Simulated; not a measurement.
# VAu4 (I4/m): reference runs

Reference runs on VAu4: the cell as given and a disturbed copy.

Everything below comes from runs of the program. Logs are shortened: lines on timing, memory, paths and dates and some standing lists are left out, and cuts for length are marked.

## Step 1: The structure

The structure is tetragonal, space group I4/m (No. 87). The conventional cell has a = 6.491 Å, b = 6.491 Å, c = 4.030 Å, α = 90.00°, β = 90.00°, γ = 90.00°. Au (site symmetry m) has 9 Au at 2.83 to 2.98 Å and 3 V at 2.86 to 2.90 Å as nearest neighbours. V (site symmetry 4/m) is surrounded by 12 Au at 2.86 to 2.90 Å.

The cell is a database's computed one.

## Step 2: Single point, PBE, collinear spin, ferromagnetic start

Contents of input.yaml:

```yaml
crystal:
  lattice:
    - [-3.2455251747, 3.2455251747, 2.01502802]
    - [3.2455251747, -3.2455251747, 2.01502802]
    - [3.2455251747, 3.2455251747, -2.01502802]
  atoms:
    - { symbol: Au, position: [0.20474355, 0.60341642, 0.80815997] }
    - { symbol: Au, position: [0.79525645, 0.39658358, 0.19184003] }
    - { symbol: Au, position: [0.60341642, 0.79525645, 0.39867287] }
    - { symbol: Au, position: [0.39658358, 0.20474355, 0.60132713] }
    - { symbol: V, position: [0.0, 0.0, 0.0], spin: 2.0 }
hamiltonian:
  xc: pbe
  pseudopotentials: { kind: paw }
magnetization:
  spin_polarized: true
kpoints:
  mp_grid: { grid: [8, 8, 8] }
scf:
  occupations: { method: fermi_dirac, width: 0.05 }
output:
  forces: true
  stress: true
  eigenvalues: true
```

Potentials or basis: built-in PAW.

Launch:

```console
$ dft run input.yaml --threads 2 --pin off --max-ram 5120MiB --backend cpu --events-out ev --progress --plain --runs-dir out
```

What it wrote:

```text
Warning: RAYON_NUM_THREADS=2 ignored (pool sized by the plan → 2); use --threads N
Engine: dft, x86_64-unknown-linux-gnu
Pseudopotentials: kind: paw
Pseudopotential: Au, paw, valence charge 19, recommended cutoff 420 eV (normal), Au.paw
Pseudopotential: V, paw, valence charge 13, recommended cutoff 420 eV (normal), V.paw
Functional definition: PBE
  parameter kappa = 0.804
  parameter beta = 0.06672455060314922
  exchange = pbe_x(kappa = kappa, mu = beta*pi^2/3)
  correlation = pbe_c(beta = beta)
Crystal: 5 atoms, lattice volume = 84.901 Å³
Basis set: ecut = 420 eV, 1671 PW (Γ), exchange–correlation on 72×72×72 points (8 copies of the dense FFT grid, shifted against one another)
Bands: 55, of which v1, the nominal top of the filled ones, is band 45 counted from 1 (44 counted from 0)
Symmetry: 8 space group operations
Space group: I4/m (ITA 87), of the structure as read, at distance tolerance 4.4e-5 Å
Magnetic group: BNS 87.75 (UNI 735), of the structure as read, at distance tolerance 4.4e-5 Å
k-points: 78 of 512
Non-local potential: Au, projectors of the file, l = 0: 3, l = 1: 2, l = 2: 2, l = 3: 1
Non-local potential: V, projectors of the file, l = 0: 3, l = 1: 2, l = 2: 3, l = 3: 1
PAW form: soft (Blöchl's): semilocal exchange-correlation on the pseudo side does not see the compensation charge
PAW one-centre angular grid: Au, 590 points (default); XC on 64 Gauss nodes
PAW one-centre angular grid: V, 590 points (default); XC on 64 Gauss nodes
Initial density: superposition of atomic densities (chi_scale 0.1, normalization cell, long waves kept (reshape's long-wave potential 0.00 eV rms))
Starting moments: Σ|m| = 2 μB on 1 of 5 sites
Initial wavefunctions: pseudopotential atomic-orbital guess
Functional: x = pbe(κ = 0.804, μ = 0.2195149727645171), c = pbe(β = 0.06672455060314922)
SCF iter   1: F=—  HF=-55514.448373 eV  |F-HF|=—  |Δ(HF+E_count)|=         —  Δρ=1.08e-1 (↑1.08e-1 ↓7.17e-2)  dr2=4.48e1  dr2_m=7.99e-1  M=2.632 μB ∫|m|=2.930 μB  β_m=0.30  ethr=3.10e-3  ⟨swp⟩=4.9  Hψ=26201  notcnv=0  defer=55
Mixer restart at iter 1: flushing history
preconditioner: auto → Kerker (q_TF=auto, 2.750 Å⁻¹)  [metal: Δε(μ)=0.005 eV  Ē_g=7.700 eV  σ=0.050 eV  W_gap=0.02  n_scr=36 (ndim 8)  ℏωp=28.2 eV  f_vac=0.000  D(μ)=6.59/eV (n_scr^D=70)]
spin=Collinear: Kerker preconditioning applied to the charge; magnetization (m = ρ↑ − ρ↓) channel mixes plain (no charge-response kernel on spin).
SCF iter   2: F=—  HF=-55512.215277 eV  |F-HF|=—  |Δ(HF+E_count)|=    2.23e0  Δρ=4.90e-2 (↑4.90e-2 ↓4.20e-2)  dr2=1.48e1  dr2_m=5.71e-2  M=2.325 μB ∫|m|=2.598 μB  β_m=0.44  ethr=3.10e-3  ⟨swp⟩=2.9  Hψ=15913  notcnv=0  defer=463
SCF iter   3: F=—  HF=-55509.833654 eV  |F-HF|=—  |Δ(HF+E_count)|=    2.38e0  Δρ=1.40e-2 (↑1.40e-2 ↓1.25e-2)  dr2=1.34e0  dr2_m=6.31e-3  M=2.214 μB ∫|m|=2.474 μB  β_m=0.59  ethr=3.10e-3  ⟨swp⟩=3.0  Hψ=14539  notcnv=0  defer=463
SCF iter   4: F=—  HF=-55509.596493 eV  |F-HF|=—  |Δ(HF+E_count)|=   2.37e-1  Δρ=1.86e-2 (↑1.86e-2 ↓5.76e-3)  dr2=2.74e-1  dr2_m=7.14e-2  M=1.957 μB ∫|m|=2.223 μB  β_m=0.62  ethr=1.51e-3  ⟨swp⟩=2.2  Hψ=11458  notcnv=0  defer=447
SCF iter   5: F=—  HF=-55509.753911 eV  |F-HF|=—  |Δ(HF+E_count)|=   1.57e-1  Δρ=1.16e-2 (↑1.16e-2 ↓2.34e-3)  dr2=1.51e-1  dr2_m=2.71e-2  M=1.895 μB ∫|m|=2.146 μB  β_m=0.81  ethr=3.08e-4  ⟨swp⟩=2.1  Hψ=14759  notcnv=0  defer=445
SCF iter   6: F=—  HF=-55509.764231 eV  |F-HF|=—  |Δ(HF+E_count)|=   1.03e-2  Δρ=2.79e-3 (↑2.79e-3 ↓1.00e-3)  dr2=1.07e-2  dr2_m=1.13e-3  M=1.934 μB ∫|m|=2.186 μB  β_m=0.90  ethr=1.69e-4  ⟨swp⟩=2.5  Hψ=16319  notcnv=0  defer=445
SCF iter   7: F=—  HF=-55509.766376 eV  |F-HF|=—  |Δ(HF+E_count)|=   2.14e-3  Δρ=1.44e-3 (↑1.44e-3 ↓3.30e-4)  dr2=3.04e-3  dr2_m=4.25e-4  M=1.929 μB ∫|m|=2.182 μB  β_m=0.95  ethr=1.20e-5  ⟨swp⟩=2.1  Hψ=15261  notcnv=0  defer=424
SCF iter   8: F=—  HF=-55509.766251 eV  |F-HF|=—  |Δ(HF+E_count)|=   1.25e-4  Δρ=2.64e-4 (↑2.64e-4 ↓9.73e-5)  dr2=1.10e-4  dr2_m=1.44e-5  M=1.923 μB ∫|m|=2.174 μB  β_m=0.98  ethr=3.42e-6  ⟨swp⟩=1.8  Hψ=8904  notcnv=0  defer=424
SCF iter   9: F=—  HF=-55509.766237 eV  |F-HF|=—  |Δ(HF+E_count)|=   1.41e-5  Δρ=4.67e-5 (↑4.67e-5 ↓2.44e-5)  dr2=1.50e-6  dr2_m=4.66e-7  M=1.921 μB ∫|m|=2.171 μB  β_m=0.99  ethr=1.24e-7  ⟨swp⟩=2.2  Hψ=11122  notcnv=0  defer=425
SCF iter  10: F=—  HF=-55509.766238 eV  |F-HF|=—  |Δ(HF+E_count)|=   2.92e-7  Δρ=3.74e-5 (↑3.74e-5 ↓9.72e-6)  dr2=1.05e-6  dr2_m=3.54e-7  M=1.921 μB ∫|m|=2.171 μB  β_m=0.99  ethr=1.69e-9  ⟨swp⟩=2.0  Hψ=15045  notcnv=0  defer=425
SCF iter  11: F=—  HF=-55509.766238 eV  |F-HF|=—  |Δ(HF+E_count)|=   5.08e-9  Δρ=4.17e-6 (↑4.17e-6 ↓2.80e-6)  dr2=3.37e-8  dr2_m=1.53e-9  M=1.921 μB ∫|m|=2.171 μB  β_m=0.91  ethr=1.18e-9  ⟨swp⟩=2.1  Hψ=14571  notcnv=0  defer=425
SCF iter  12: F=-55509.766238 eV  HF=-55509.766238 eV  |F-HF|=3.20e-10  |Δ(HF+E_count)|=   5.91e-9  Δρ=9.34e-7 (↑9.34e-7 ↓5.43e-7)  dr2=8.73e-10  dr2_m=7.96e-11  M=1.921 μB ∫|m|=2.171 μB  ethr=3.79e-11  ⟨swp⟩=8.6  Hψ=31984  notcnv=0
SCF 1 converged in 12 iterations: F = -55509.766238 eV  dr2 = 8.73e-10
SCF converged after 12 iterations
Magnetization: 1.9212 μB (45.4606 up, 43.5394 down)
Absolute magnetization: 2.1832 μB (∫|ρ↑−ρ↓|, with the PAW one-centre terms)
Spin contamination: 0.1157 ħ² per cell (⟨S²⟩ above its minimum at these occupations)
Per-site moments (μB) at R_I (Å): [(-0.003566802234382421, 1.1686780592242714), (-0.0035668022343825177, 1.1686780592242714), (-0.003566802234382971, 1.1686780592242711), (-0.0035668022343826153, 1.1686780592242711), (1.83449956377917, 1.1800688835870106)]
Free energy (F): -55509.766238 eV
Harris-Foulkes:  -55509.766238 eV  (|F-HF|=3.20e-10)
Internal energy: -55509.732275 eV  (E = F + TS)
E sigma→0 (E₀):  -55509.749256 eV
Entropy (-TS):   -0.033963 eV (-6.793 meV/atom)
Fermi energy:    19.420253 eV
--- Per-component energies (eV) ---
  E_band       = -1059.153605
  E_kinetic    = 2750.323454
  E_local      = -8038.895907  (includes V_loc(G=0)·N_el)
  E_nonlocal   = 249.510343
  E_hartree    = 3444.146421
  E_xc         = -1042.450006
  E_vxc        = -1266.278063  (∫ρ·V_xc dr)
  E_paw        = -39938.306597  (= ΣΔE_a)
  E_vpaw       = -1642.113029  (= ΣTr[D̂ρ^β])
  E_aug_tail   = 0.006165  (compensation charges beyond the density's cutoff)
  E_ewald      = -12934.066148
  E_smearing   = -0.033963  (= −TS)
  E_closure    = -0.000000  (closes the sum)
  Σ components = -55509.766238   (vs F -55509.766238, Δ=0.00e0)
--- Forces (eV/Å), atoms counted from 1 ---
  atom   1  Au     0.02091211     0.06137583     0.00000000
  atom   2  Au    -0.02091211    -0.06137583    -0.00000000
  atom   3  Au    -0.06137583     0.02091211    -0.00000000
  atom   4  Au     0.06137583    -0.02091211     0.00000000
  atom   5  V      0.00000000    -0.00000000    -0.00000000
  max |Σ_I F_I| component: 6.94e-18 eV/Å
--- Stress (GPa, compression-positive) ---
        1.746258       0.000001       0.000000
       -0.000001       1.746258       0.000000
        0.000000       0.000000       1.755530
  P = ⅓ Tr σ = 1.7493 GPa (17.493 kbar)
--- Band table (eV; the first three rows and the last of 156) ---
  k-point 0 ↑: bands = ["-86.3888", "-86.3778", "-86.3768", "-86.3768", "-45.8351", "-37.8956", "-37.8630", "-37.8545", "-37.8545", "-37.8500", "-37.8500", "-37.8266", "-37.8100", "-37.7778", "-37.7489", "-37.7312", "-37.7312", "-19.6854", "-19.6854", "-19.6599", "9.8184", "13.3218", "13.3218", "13.5725", "13.6779", "13.8266", "13.8955", "13.8980", "13.8980", "14.1654", "14.1654", "14.5183", "14.6353", "15.2683", "15.2683", "15.9596", "16.0687", "16.0687", "16.1027", "17.0171", "17.0303", "17.1727", "18.5691", "18.8927", "19.4867", "19.4867", "21.1199", "21.1199", "21.9960", "22.4465", "26.4232", "26.6579", "26.6579", "27.4044", "27.4044"]
  k-point 1 ↑: bands = ["-86.3885", "-86.3785", "-86.3768", "-86.3765", "-45.8351", "-37.8949", "-37.8665", "-37.8581", "-37.8566", "-37.8501", "-37.8460", "-37.8184", "-37.8065", "-37.7783", "-37.7503", "-37.7361", "-37.7314", "-19.6856", "-19.6853", "-19.6599", "9.9576", "13.1077", "13.3164", "13.3516", "13.6130", "13.6790", "13.8492", "13.9663", "14.0489", "14.2104", "14.2159", "14.5315", "15.0349", "15.2168", "15.3262", "15.8589", "15.9424", "16.1048", "16.2490", "16.9268", "17.0479", "17.1470", "18.5084", "18.8883", "19.4604", "19.5434", "20.2932", "21.1146", "22.0998", "23.4854", "25.8239", "26.5062", "26.5587", "26.9378", "27.1382"]
  k-point 2 ↑: bands = ["-86.3875", "-86.3800", "-86.3766", "-86.3761", "-45.8351", "-37.8963", "-37.8692", "-37.8663", "-37.8573", "-37.8503", "-37.8341", "-37.8044", "-37.7995", "-37.7798", "-37.7545", "-37.7497", "-37.7319", "-19.6861", "-19.6852", "-19.6598", "10.3618", "12.7915", "13.0576", "13.2328", "13.3588", "13.5976", "13.6207", "14.1086", "14.1249", "14.2138", "14.5720", "14.5790", "15.0977", "15.4620", "15.5458", "15.7591", "15.8773", "16.0387", "16.3649", "16.7067", "17.1033", "17.1455", "18.4508", "18.8906", "19.3835", "19.6361", "19.6570", "21.0457", "22.0288", "24.5865", "25.5047", "25.7848", "26.1568", "26.2911", "27.3672"]
  k-point 77 ↓: bands = ["-86.3757", "-86.3757", "-86.3728", "-86.3703", "-43.9985", "-37.8953", "-37.8742", "-37.8474", "-37.8474", "-37.8257", "-37.7963", "-37.7818", "-37.7767", "-37.7767", "-37.7755", "-37.7755", "-37.7331", "-17.8615", "-17.8615", "-17.8575", "12.5268", "12.5736", "12.5736", "12.7684", "13.1724", "13.3606", "13.3876", "13.6704", "14.0351", "14.0351", "14.7225", "14.7225", "15.2988", "15.8235", "15.9821", "16.1936", "16.2527", "16.2527", "16.8794", "17.0250", "17.0250", "17.3009", "17.5358", "17.5358", "20.7282", "20.9080", "20.9792", "20.9792", "21.3015", "21.5380", "26.1961", "29.3433", "29.3434", "30.2168", "30.5823"]
```

Run time: 20 s. Hardware: 2 threads of AMD EPYC 7B13 (Zen 3), shared host; peak memory 0.8 GiB.

Results:

| Property | Result |
| --- | --- |
| Free energy | -55509.7662 eV |
| Pressure | 1.7 GPa |
| Largest force | 0.065 eV/Å |
| Band gap on the k mesh | none (metal or under the smearing width) |
| Net moment | 1.92 μB per cell |
| Absolute moment | 2.18 μB per cell |
| Site moments | Au -0.00; V +1.83 μB |

Forces in eV/Å, atoms in the order of the input:
```
Au   0.021  0.061  0.000
Au  -0.021 -0.061  0.000
Au  -0.061  0.021  0.000
Au   0.061 -0.021  0.000
V    0.000  0.000  0.000
```

Levels at points of the mesh, in eV from the Fermi level:
Spin up:
```tsv
k point	band 41	band 42	band 43	band 44	band 45	band 46	band 47	band 48	band 49	band 50
(0.00, 0.00, 0.00)	-2.39	-2.25	-0.85	-0.53	0.07	0.07	1.70	1.70	2.58	3.03
(0.00, 0.00, -0.50)	-2.56	-2.36	-0.61	-0.43	-0.19	0.20	0.35	0.90	3.18	3.76
(0.00, -0.50, 0.00)	-2.61	-1.85	-1.64	-1.01	-0.39	-0.25	0.11	0.33	1.49	2.52
(-0.50, -0.50, -0.50)	-2.44	-2.30	-1.90	-1.90	0.00	0.23	0.27	0.27	0.45	1.22
```
Spin down:
```tsv
k point	band 42	band 43	band 44	band 45	band 46	band 47
(0.00, 0.00, 0.00)	-1.89	0.49	1.27	1.27	1.36	1.77
(0.00, 0.00, -0.50)	-2.35	0.62	0.86	0.99	1.15	1.56
(0.00, -0.50, 0.00)	-1.83	-1.00	-0.91	0.97	1.16	1.38
(-0.50, -0.50, -0.50)	-2.12	-1.88	-1.88	1.31	1.49	1.56
```

## Step 3: Single point, PBE, collinear spin, ferromagnetic start (atoms moved at random, drawn with an rms of 0.05 Å)

Contents of input.yaml:

```yaml
crystal:
  lattice:
    - [-3.2455251747, 3.2455251747, 2.01502802]
    - [3.2455251747, -3.2455251747, 2.01502802]
    - [3.2455251747, 3.2455251747, -2.01502802]
  atoms:
    - { symbol: Au, position: [0.200722, 0.60442, 0.805885] }
    - { symbol: Au, position: [0.801041, 0.398178, 0.195095] }
    - { symbol: Au, position: [0.605755, 0.79895, 0.404583] }
    - { symbol: Au, position: [0.380061, 0.190253, 0.602862] }
    - { symbol: V, position: [-0.010714, -0.002798, -0.003873], spin: 2.0 }
hamiltonian:
  xc: pbe
  pseudopotentials: { kind: paw }
magnetization:
  spin_polarized: true
kpoints:
  mp_grid: { grid: [8, 8, 8] }
scf:
  occupations: { method: fermi_dirac, width: 0.05 }
output:
  forces: true
  stress: true
  eigenvalues: true
  write_density: true
  write_potential: true
  elf: true
  volumetric_format: npy
```

Potentials or basis: built-in PAW.

Launch:

```console
$ dft run input.yaml --threads 2 --pin off --max-ram 5120MiB --backend cpu --events-out ev --progress --plain --runs-dir out
```

It took 2.6 min on 2 threads of AMD EPYC 7B13 (Zen 3), shared host; peak memory 1.7 GiB.

It converged, with:

* Free energy: -55509.7349 eV
* Pressure: 2.0 GPa
* Largest force: 0.464 eV/Å
* Band gap on the k mesh: none (metal or under the smearing width)
* Net moment: 1.94 μB per cell
* Absolute moment: 2.20 μB per cell
* Site moments: Au -0.00; V +1.84 μB

Forces in eV/Å, atoms in the order of the input:
```
Au   0.146  0.223 -0.098
Au   0.041 -0.302 -0.169
Au  -0.277 -0.139 -0.203
Au   0.082 -0.033  0.455
V    0.008  0.252  0.016
```

Stress tensor (GPa, compression positive):
```
 1.87 -0.07  0.05
-0.07  1.88  0.28
 0.05  0.28  2.17
```

Levels at points of the mesh, in eV from the Fermi level:
Spin up:
```tsv
k point	band 43	band 44	band 45	band 46	band 47	band 48
(0.00, 0.00, 0.00)	-0.85	-0.54	0.05	0.07	1.66	1.70
(0.00, 0.00, -0.50)	-0.61	-0.44	-0.20	0.20	0.35	0.91
(0.00, -0.50, 0.00)	-1.69	-1.00	-0.40	-0.25	0.11	0.32
(0.00, -0.50, -0.50)	-1.61	-1.00	-0.35	-0.24	0.12	0.33
(-0.50, 0.00, 0.00)	-1.65	-1.01	-0.41	-0.25	0.08	0.32
(-0.50, 0.00, -0.50)	-1.60	-1.01	-0.38	-0.23	0.11	0.34
(-0.50, -0.50, 0.00)	-0.61	-0.43	-0.21	0.20	0.34	0.90
(-0.50, -0.50, -0.50)	-1.92	-1.91	0.00	0.22	0.26	0.28
```
Spin down:
| k point | band 40 | band 41 | band 42 | band 43 | band 44 | band 45 | band 46 | band 47 | band 48 | band 49 |
| --- | --- | --- | --- | --- | --- | --- | --- | --- | --- | --- |
| (0.00, 0.00, 0.00) | -2.40 | -2.21 | -1.88 | 0.50 | 1.27 | 1.29 | 1.36 | 1.73 | 1.77 | 3.46 |
| (0.00, 0.00, -0.50) | -2.73 | -2.48 | -2.33 | 0.61 | 0.88 | 0.95 | 1.20 | 1.57 | 1.67 | 3.20 |
| (0.00, -0.50, 0.00) | -2.70 | -2.58 | -1.82 | -1.07 | -0.90 | 0.96 | 1.16 | 1.41 | 1.64 | 1.93 |
| (0.00, -0.50, -0.50) | -2.68 | -2.58 | -1.83 | -0.97 | -0.89 | 1.00 | 1.17 | 1.41 | 1.62 | 1.94 |
| (-0.50, 0.00, 0.00) | -2.68 | -2.56 | -1.80 | -1.00 | -0.91 | 0.94 | 1.16 | 1.40 | 1.52 | 1.94 |
| (-0.50, 0.00, -0.50) | -2.69 | -2.55 | -1.83 | -0.93 | -0.91 | 0.97 | 1.16 | 1.40 | 1.55 | 1.96 |
| (-0.50, -0.50, 0.00) | -2.73 | -2.51 | -2.31 | 0.64 | 0.85 | 0.99 | 1.17 | 1.56 | 1.67 | 3.16 |
| (-0.50, -0.50, -0.50) | -2.39 | -2.38 | -2.08 | -1.90 | -1.89 | 1.31 | 1.51 | 1.58 | 1.58 | 1.88 |
